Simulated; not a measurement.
## All-electron card of MgSe

```
Mg Se
1.0
     4.22147    0.00000    0.00000
    -2.11073    3.65590    0.00000
     0.00000    0.00000    6.81672
Mg Se
2 2
Direct
  0.66667 0.33333 0.49831
  0.33333 0.66667 0.99831
  0.66667 0.33333 0.87669
  0.33333 0.66667 0.37669
```

Atoms are numbered in the order listed.

Structure from Materials Project entry mp-1018040 (possibly hypothetical), not relaxed further.

Levels of theory: DFT, PBEsol, all-electron LAPW, scalar-relativistic; DFT, PBEsol, PAW with the program's default frozen-core files, scalar-relativistic; DFT, PBEsol, all-electron PAW with datasets made for the crystal, scalar-relativistic.

For LAPW: a Γ-centred 7×7×4 k mesh, Fermi–Dirac smearing of 0.01 eV, basis error target 0.5 meV/atom, no spin polarisation. PAW takes a cutoff of 420 eV at this cell (files made with PBE, cores remade for this functional). The crystal-made all-electron datasets (AE datasets) take a cutoff of 160 eV at this cell. The runs share mesh, smearing and spin set-up. Values come from LAPW unless marked.

| Property | Result |
| --- | --- |
| Field gradients Vzz (crystal-made datasets) | Mg1 0.08 (η = 0.00), Se3 -0.08 (η = 0.00) in 10²¹ V/m² |
| Volume per atom | 26.30 Å³ |

**Question.** Largest force: what does the calculation give?

**Answer.** 0.00024 Ha/bohr on Mg2.

**Question.** Give the computed value. Bader charges (from the PAW run).

**Answer.** Mg1 +1.60, Se3 -1.60 e.

**Question.** Give the computed value. Band gap.

**Answer.** 2.52 eV, direct at Γ.

**Question.** Predict this quantity. Pressure at this cell.

**Answer.** -0.26 GPa.

**Question.** Predict this quantity. Löwdin charges (with 0.27 e of the cell spilling out of the atomic basis, so their sizes and signs hang on that basis).

**Answer.** Mg1 1.38, Se3 -1.25 e.

**Question.** Give the computed value. Stress xx, yy, zz (compression positive).

**Answer.** -0.24, -0.24, -0.31 GPa.

Run times: 3 timed runs behind this (inputs of 4 atoms) needed 30 to 80 s of wall time each, on one thread of Arm Neoverse V1. Launch command: `dft run input.yaml --threads 1 --pin off --max-ram 6144MiB --backend cpu --events-out ev --progress --plain --runs-dir out`. The hosts were shared with other jobs. The program was a development build.
